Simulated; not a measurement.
# HgTe (Coloradoite) (F-43m): a series of runs

Runs on HgTe (Coloradoite). Level: BPBE. Tasks: single point, equation of state.

Program: an electronic-structure code. These are calculated values, not measurements. Logs are shortened: lines on timing, memory, paths and dates and some standing lists are left out, and cuts for length are marked.

### 1 Starting point

Symmetry: F-43m, No. 216, cubic system. Conventional cell: a = 6.429 Å, b = 6.429 Å, c = 6.429 Å, α = 90.00°, β = 90.00°, γ = 90.00°. Around Hg (site symmetry -43m) lie 4 Te at 2.78 Å. Te (site symmetry -43m) has 4 Hg at 2.78 Å as nearest neighbours.

### 2 Single point, BPBE, 31.22 Å³/atom (volume scaled by 0.94)

input.yaml reads:

```yaml
crystal:
  lattice:
    - [0.0, 3.1488795465, 3.1488795465]
    - [3.1488795465, 0.0, 3.1488795465]
    - [3.1488795465, 3.1488795465, 0.0]
  atoms:
    - { symbol: Hg, position: [0.0, 0.0, 0.0] }
    - { symbol: Te, position: [0.75, 0.75, 0.75] }
hamiltonian:
  xc: { exchange: b88, correlation: pbe }
  pseudopotentials: { kind: paw }
kpoints:
  mp_grid: { grid: [7, 7, 7] }
scf:
  occupations: { method: fermi_dirac, width: 0.05 }
output:
  forces: true
  stress: true
  eigenvalues: true
  write_density: true
  write_potential: true
  elf: true
  volumetric_format: npy
```

Potentials or basis: built-in PAW.

Launch:

```
$ dft run input.yaml --threads 2 --pin off --max-ram 5120MiB --backend cpu --events-out ev --progress --plain --runs-dir out
```

Log:

```text
Warning: RAYON_NUM_THREADS=2 ignored (pool sized by the plan → 2); use --threads N
Engine: dft, aarch64-unknown-linux-gnu
Pseudopotentials: kind: paw
Pseudopotential: Hg, paw, valence charge 20, recommended cutoff 420 eV (normal), Hg.paw
Pseudopotential: Te, paw, valence charge 16, recommended cutoff 420 eV (normal), Te.paw
Functional definition: unnamed
  exchange = b88_x
  correlation = pbe_c
Crystal: 2 atoms, lattice volume = 62.445 Å³
Basis set: ecut = 420 eV, 1243 PW (Γ), exchange–correlation on 60×60×60 points (8 copies of the dense FFT grid, shifted against one another)
Bands: 22, of which v1, the nominal top of the filled ones, is band 18 counted from 1 (17 counted from 0)
Symmetry: 24 space group operations
Space group: F-43m (ITA 216), of the structure as read, at distance tolerance 4.0e-5 Å
k-points: 20 of 343 (time reversal used)
Non-local potential: Hg, projectors of the file, l = 0: 3, l = 1: 2, l = 2: 2, l = 3: 1
Non-local potential: Te, projectors of the file, l = 0: 2, l = 1: 2, l = 2: 2, l = 3: 2
PAW form: soft (Blöchl's): semilocal exchange-correlation on the pseudo side does not see the compensation charge
PAW frozen core: Hg, regenerated for the run's functional, and the local potential with it (the file was generated under x = pbe(κ = 0.804, μ = 0.2195149727645171), c = pbe(β = 0.06672455060314922))
PAW frozen core: Te, regenerated for the run's functional, and the local potential with it (the file was generated under x = pbe(κ = 0.804, μ = 0.2195149727645171), c = pbe(β = 0.06672455060314922))
PAW one-centre angular grid: Hg, 590 points (default); XC on 64 Gauss nodes
PAW one-centre angular grid: Te, 590 points (default); XC on 64 Gauss nodes
Initial density: superposition of atomic densities (neutral atoms: chi_scale 0, normalization atom), corrected by the library's trained network
Initial wavefunctions: pseudopotential atomic-orbital guess
Functional: x = b88, c = pbe(β = 0.06672455060314922)
SCF iter   1: F=—  HF=-20856.787531 eV  |F-HF|=—  |Δ(HF+E_count)|=         —  Δρ=1.31e-3  dr2=1.07e-3  ethr=1.77e-3  ⟨swp⟩=6.0  Hψ=2096  notcnv=0
preconditioner: auto → none  [insulator: Δε(μ)=0.726 eV  Ē_g=11.029 eV  σ=0.050 eV  W_gap=0.68  n_scr=14 (ndim 8)  ℏωp=19.9 eV  f_vac=0.163  D(μ)=0.08/eV (n_scr^D=0)  ε∞_Penn≈4.3]
SCF iter   2: F=—  HF=-20856.787545 eV  |F-HF|=—  |Δ(HF+E_count)|=   1.34e-5  Δρ=6.41e-4  dr2=2.31e-4  ethr=2.96e-6  ⟨swp⟩=4.0  Hψ=1127  notcnv=0
SCF iter   3: F=—  HF=-20856.787576 eV  |F-HF|=—  |Δ(HF+E_count)|=   3.09e-5  Δρ=3.02e-4  dr2=2.92e-5  ethr=6.41e-7  ⟨swp⟩=2.0  Hψ=601  notcnv=0
SCF iter   4: F=—  HF=-20856.787647 eV  |F-HF|=—  |Δ(HF+E_count)|=   7.17e-5  Δρ=7.05e-5  dr2=1.79e-6  ethr=8.10e-8  ⟨swp⟩=2.0  Hψ=621  notcnv=0
SCF iter   5: F=—  HF=-20856.787653 eV  |F-HF|=—  |Δ(HF+E_count)|=   6.01e-6  Δρ=1.79e-5  dr2=1.55e-7  ethr=4.96e-9  ⟨swp⟩=2.0  Hψ=621  notcnv=0
SCF iter   6: F=-20856.787654 eV  HF=-20856.787654 eV  |F-HF|=1.84e-8  |Δ(HF+E_count)|=   4.43e-7  Δρ=5.28e-6  dr2=1.37e-8  ethr=2.78e-10  ⟨swp⟩=11.7  Hψ=3195  notcnv=0
SCF 1 converged in 6 iterations: F = -20856.787654 eV  dr2 = 1.37e-8
SCF converged after 6 iterations
Free energy (F): -20856.787654 eV
Harris-Foulkes:  -20856.787654 eV  (|F-HF|=1.84e-8)
Internal energy: -20856.787019 eV  (E = F + TS)
E sigma→0 (E₀):  -20856.787337 eV
Entropy (-TS):   -0.000634 eV (-0.317 meV/atom)
Fermi energy:    10.049717 eV
--- Per-component energies (eV) ---
  E_band       = -738.146967
  E_kinetic    = 787.113825
  E_local      = -4634.763537  (includes V_loc(G=0)·N_el)
  E_nonlocal   = -237.138694
  E_hartree    = 2269.429217
  E_xc         = -347.249366
  E_vxc        = -369.292878  (∫ρ·V_xc dr)
  E_paw        = -14668.783843  (= ΣΔE_a)
  E_vpaw       = -822.919381  (= ΣTr[D̂ρ^β])
  E_aug_tail   = 0.000721  (compensation charges beyond the density's cutoff)
  E_ewald      = -4025.228181
  E_core_change = -0.167160  (= ΣΔE_core)
  E_smearing   = -0.000634  (= −TS)
  E_closure    = 0.000000  (closes the sum)
  Σ components = -20856.787654   (vs F -20856.787654, Δ=0.00e0)
--- Forces (eV/Å), atoms counted from 1 ---
  atom   1  Hg    -0.00000000     0.00000000     0.00000000
  atom   2  Te     0.00000000    -0.00000000     0.00000000
  max |Σ_I F_I| component: 8.79e-17 eV/Å
--- Stress (GPa, compression-positive) ---
        8.435103      -0.000000      -0.000000
        0.000000       8.435103       0.000000
       -0.000000       0.000000       8.435103
  P = ⅓ Tr σ = 8.4351 GPa (84.351 kbar)
--- Band table (eV; the first three rows and the last of 20) ---
  k-point 0: bands = ["-105.2977", "-53.7321", "-53.7321", "-53.7321", "-26.9833", "-26.9833", "-26.9833", "-26.9712", "-26.9712", "-2.5836", "2.1664", "2.1664", "2.1664", "2.7954", "2.7954", "9.4706", "10.0119", "10.0119", "10.0119", "14.1133", "14.1133", "14.1133"]
  k-point 1: bands = ["-105.2977", "-53.7322", "-53.7321", "-53.7321", "-26.9835", "-26.9833", "-26.9833", "-26.9712", "-26.9712", "-2.4677", "2.1989", "2.1989", "2.2035", "2.7920", "2.7920", "7.9067", "9.7483", "9.7483", "10.8337", "14.1474", "14.4419", "14.4419"]
  k-point 2: bands = ["-105.2977", "-53.7323", "-53.7322", "-53.7322", "-26.9837", "-26.9832", "-26.9832", "-26.9711", "-26.9711", "-2.1904", "2.2646", "2.2646", "2.4012", "2.7964", "2.7964", "5.9695", "9.2518", "9.2518", "10.8863", "14.8995", "14.8995", "15.4098"]
  k-point 19: bands = ["-105.2977", "-53.7323", "-53.7323", "-53.7322", "-26.9840", "-26.9834", "-26.9827", "-26.9711", "-26.9707", "-1.6964", "2.3999", "2.4790", "2.7109", "2.7736", "3.4528", "4.1012", "6.7279", "7.5364", "12.9424", "14.4328", "15.7193", "16.5864"]
```

Wall time 2.3 s (2 threads of Arm Neoverse V1, shared host); peak memory 0.34 GiB.

Results:

```
Free energy            : -20856.7877 eV
Pressure               : 8.4 GPa
Band gap on the k mesh : none (metal or under the smearing width)
```

Caveat: the PAW data sets come from PBE, with cores solved anew for the run's functional, which leaves a small shift of forces and pressure.

### 3 Single point, BPBE, 31.89 Å³/atom (volume scaled by 0.96)

input.yaml: that of step 2 with these lines changed.

```diff
@@ -2,5 +2,5 @@
   lattice:
-    - [0.0, 3.1488795465, 3.1488795465]
-    - [3.1488795465, 0.0, 3.1488795465]
-    - [3.1488795465, 3.1488795465, 0.0]
+    - [0.0, 3.1710554852, 3.1710554852]
+    - [3.1710554852, 0.0, 3.1710554852]
+    - [3.1710554852, 3.1710554852, 0.0]
   atoms:
```

Potentials or basis: built-in PAW.

Launch:

```
$ dft run input.yaml --threads 2 --pin off --max-ram 5120MiB --backend cpu --events-out ev --progress --plain --runs-dir out
```

Wall time 2.4 s (2 threads of Arm Neoverse V1, shared host); peak memory 0.34 GiB.

The run converged. Its results:

```
Free energy            : -20856.8513 eV
Pressure               : 7.0 GPa
Band gap on the k mesh : none (metal or under the smearing width)
```

Caveat: the PAW data sets come from PBE, with cores solved anew for the run's functional, which leaves a small shift of forces and pressure.

### 4 Single point, BPBE, 32.55 Å³/atom (volume scaled by 0.98)

input.yaml: that of step 3 with these lines changed.

```diff
@@ -2,5 +2,5 @@
   lattice:
-    - [0.0, 3.1710554852, 3.1710554852]
-    - [3.1710554852, 0.0, 3.1710554852]
-    - [3.1710554852, 3.1710554852, 0.0]
+    - [0.0, 3.1929255244, 3.1929255244]
+    - [3.1929255244, 0.0, 3.1929255244]
+    - [3.1929255244, 3.1929255244, 0.0]
   atoms:
```

Launch:

```
$ dft run input.yaml --threads 2 --pin off --max-ram 5120MiB --backend cpu --events-out ev --progress --plain --runs-dir out
```

Run time: 2.4 s. Hardware: 2 threads of Arm Neoverse V1, shared host; peak memory 0.34 GiB.

The run converged. Its results:

```
Free energy            : -20856.9034 eV
Pressure               : 5.6 GPa
Band gap on the k mesh : none (metal or under the smearing width)
```

Caveat: the PAW data sets come from PBE, with cores solved anew for the run's functional, which leaves a small shift of forces and pressure.

### 5 Single point, BPBE, 33.22 Å³/atom

input.yaml reads:

```yaml
crystal:
  lattice:
    - [0.0, 3.2145, 3.2145]
    - [3.2145, 0.0, 3.2145]
    - [3.2145, 3.2145, 0.0]
  atoms:
    - { symbol: Hg, position: [0.0, 0.0, 0.0] }
    - { symbol: Te, position: [0.75, 0.75, 0.75] }
hamiltonian:
  xc: { exchange: b88, correlation: pbe }
  pseudopotentials: { kind: paw }
kpoints:
  mp_grid: { grid: [7, 7, 7] }
scf:
  occupations: { method: fermi_dirac, width: 0.05 }
output:
  forces: true
  stress: true
  eigenvalues: true
```

Launch:

```
$ dft run input.yaml --threads 2 --pin off --max-ram 5120MiB --backend cpu --events-out ev --progress --plain --runs-dir out
```

Wall time 2.2 s (2 threads of Arm Neoverse V1, shared host); peak memory 0.34 GiB.

The run converged. Its results:

```yaml
Free_energy: -20856.9451 eV
Pressure: 4.4 GPa
Band_gap_on_the_k_mesh: none (metal or under the smearing width)
```

Caveat: the PAW data sets come from PBE, with cores solved anew for the run's functional, which leaves a small shift of forces and pressure.

### 6 Single point, BPBE, 33.88 Å³/atom (volume scaled by 1.02)

input.yaml: that of step 5 with these lines changed.

```diff
@@ -2,5 +2,5 @@
   lattice:
-    - [0.0, 3.2145, 3.2145]
-    - [3.2145, 0.0, 3.2145]
-    - [3.2145, 3.2145, 0.0]
+    - [0.0, 3.2357886999, 3.2357886999]
+    - [3.2357886999, 0.0, 3.2357886999]
+    - [3.2357886999, 3.2357886999, 0.0]
   atoms:
@@ -19 +19,5 @@
   eigenvalues: true
+  write_density: true
+  write_potential: true
+  elf: true
+  volumetric_format: npy
```

Potentials or basis: built-in PAW.

Launch:

```
$ dft run input.yaml --threads 2 --pin off --max-ram 5120MiB --backend cpu --events-out ev --progress --plain --runs-dir out
```

It took 2.4 s on 2 threads of Arm Neoverse V1, shared host; peak memory 0.35 GiB.

Results (log left out):

- Free energy: -20856.9776 eV
- Pressure: 3.4 GPa
- Band gap on the k mesh: none (metal or under the smearing width)

Caveat: the PAW data sets come from PBE, with cores solved anew for the run's functional, which leaves a small shift of forces and pressure.

### 7 Single point, BPBE, 34.54 Å³/atom (volume scaled by 1.04)

input.yaml reads:

```yaml
crystal:
  lattice:
    - [0.0, 3.2568009036, 3.2568009036]
    - [3.2568009036, 0.0, 3.2568009036]
    - [3.2568009036, 3.2568009036, 0.0]
  atoms:
    - { symbol: Hg, position: [0.0, 0.0, 0.0] }
    - { symbol: Te, position: [0.75, 0.75, 0.75] }
hamiltonian:
  xc: { exchange: b88, correlation: pbe }
  pseudopotentials: { kind: paw }
kpoints:
  mp_grid: { grid: [7, 7, 7] }
scf:
  occupations: { method: fermi_dirac, width: 0.05 }
output:
  forces: true
  stress: true
  eigenvalues: true
```

Launch:

```
$ dft run input.yaml --threads 2 --pin off --max-ram 5120MiB --backend cpu --events-out ev --progress --plain --runs-dir out
```

Wall time 1.9 s (2 threads of Arm Neoverse V1, shared host); peak memory 0.34 GiB.

The run converged. Its results:

| Quantity | Value |
| --- | --- |
| Free energy | -20857.0017 eV |
| Pressure | 2.5 GPa |
| Band gap on the k mesh | none (metal or under the smearing width) |

Caveat: the PAW data sets come from PBE, with cores solved anew for the run's functional, which leaves a small shift of forces and pressure.

### 8 Single point, BPBE, 35.21 Å³/atom (volume scaled by 1.06)

input.yaml: that of step 7 with these lines changed.

```diff
@@ -2,5 +2,5 @@
   lattice:
-    - [0.0, 3.2568009036, 3.2568009036]
-    - [3.2568009036, 0.0, 3.2568009036]
-    - [3.2568009036, 3.2568009036, 0.0]
+    - [0.0, 3.2775454177, 3.2775454177]
+    - [3.2775454177, 0.0, 3.2775454177]
+    - [3.2775454177, 3.2775454177, 0.0]
   atoms:
@@ -19 +19,5 @@
   eigenvalues: true
+  write_density: true
+  write_potential: true
+  elf: true
+  volumetric_format: npy
```

Launch:

```
$ dft run input.yaml --threads 2 --pin off --max-ram 5120MiB --backend cpu --events-out ev --progress --plain --runs-dir out
```

It took 2.6 s on 2 threads of Arm Neoverse V1, shared host; peak memory 0.35 GiB.

Results (log left out):

```
Free energy            : -20857.0185 eV
Pressure               : 1.6 GPa
Band gap on the k mesh : none (metal or under the smearing width)
```

Caveat: the PAW data sets come from PBE, with cores solved anew for the run's functional, which leaves a small shift of forces and pressure.

### 9 Equation of state, BPBE

Potentials or basis: built-in PAW.

No new run: the results of the series are fitted here.

Results:

```
Equilibrium volume : 36.74 Å³/atom (rough: see the caveat)
Bulk modulus       : 34 GPa (rough)
```

Energy against volume, from the lowest point:
| volume (Å³/atom) | energy (meV/atom) |
| --- | --- |
| 31.223 | 115.43 |
| 31.887 | 83.59 |
| 32.551 | 57.54 |
| 33.215 | 36.70 |
| 33.880 | 20.48 |
| 34.544 | 8.39 |
| 35.208 | 0.00 |

Caveat: the potentials were made for another functional, which shifts forces and pressure; the minimum lies near or beyond the end of the volumes run. Spin-orbit coupling is left out, which matters for the levels of Hg, Te.
